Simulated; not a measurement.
Crystal: B2W.

```
CELL_PARAMETERS angstrom
3.02000 0.00000 0.00000
-1.51000 2.61540 0.00000
0.00000 0.00000 3.05000
ATOMIC_POSITIONS crystal
W 0.00000 0.00000 0.00000
B 0.66667 0.33333 0.50000
B 0.33333 0.66667 0.50000
```

```yaml
Program: an electronic-structure code
Task: relaxation of cell and atoms
Functional: LDA
Potentials_or_basis: built-in PAW
Cutoff: "420 eV (not typed: the program's choice for these potentials)"
k_mesh: 10 × 10 × 9
Occupations: fermi-dirac, width 0.05 eV
Spin: no spin polarisation
```

At the start: volume 8.03 Å³/atom.

Q: How do energy, volume and symmetry change on relaxing?

A: It ends after 9 steps and the volume is 8.51 Å³/atom (+6.0 %); space group P6/mmm (No. 191, to 0.05 Å).

The path:
```
step  energy change (eV)  largest force (eV/Å)  volume (Å³)
   1              0.0000                0.0000        24.09
   2             -0.1335                0.0000        25.50
   3             -0.1477                0.0000        25.60
   4             -0.1541                0.0000        25.55
   5             -0.1544                0.0000        25.53
   6             -0.1544                0.0000        25.53
   7             -0.1583                0.0000        25.53
   8             -0.1583                0.0000        25.54
   9             -0.1583                0.0000        25.54
```

Final structure:
```cif
data_structure
_symmetry_space_group_name_H-M 'P 1'
_symmetry_Int_Tables_number 1
_cell_length_a 2.9944
_cell_length_b 2.9944
_cell_length_c 3.2887
_cell_angle_alpha 90.000
_cell_angle_beta 90.000
_cell_angle_gamma 120.000
_cell_volume 25.54
loop_
_atom_site_label
_atom_site_type_symbol
_atom_site_fract_x
_atom_site_fract_y
_atom_site_fract_z
_atom_site_occupancy
W1 W 0.00000 0.00000 0.00000 1
B1 B 0.66667 0.33333 0.50000 1
B2 B 0.33333 0.66667 0.50000 1
```

Caveat: the plane-wave basis is chosen anew once the cell has moved, so the energies of steps on either side of that aren't comparable; the PAW data sets come from PBE, with cores solved anew for the run's functional, which leaves a small shift of forces and pressure.

A run of the LDA cell relaxation behind this (3 atoms in its input) needed 11 s of wall time on one thread of Intel Xeon at 2.3 GHz, with a peak memory of 0.34 GiB. The command was `dft run input.yaml --threads 1 --pin off --max-ram 3584MiB --backend cpu --events-out ev --progress --plain --runs-dir out`. The host was shared with other jobs. The program was a development build.
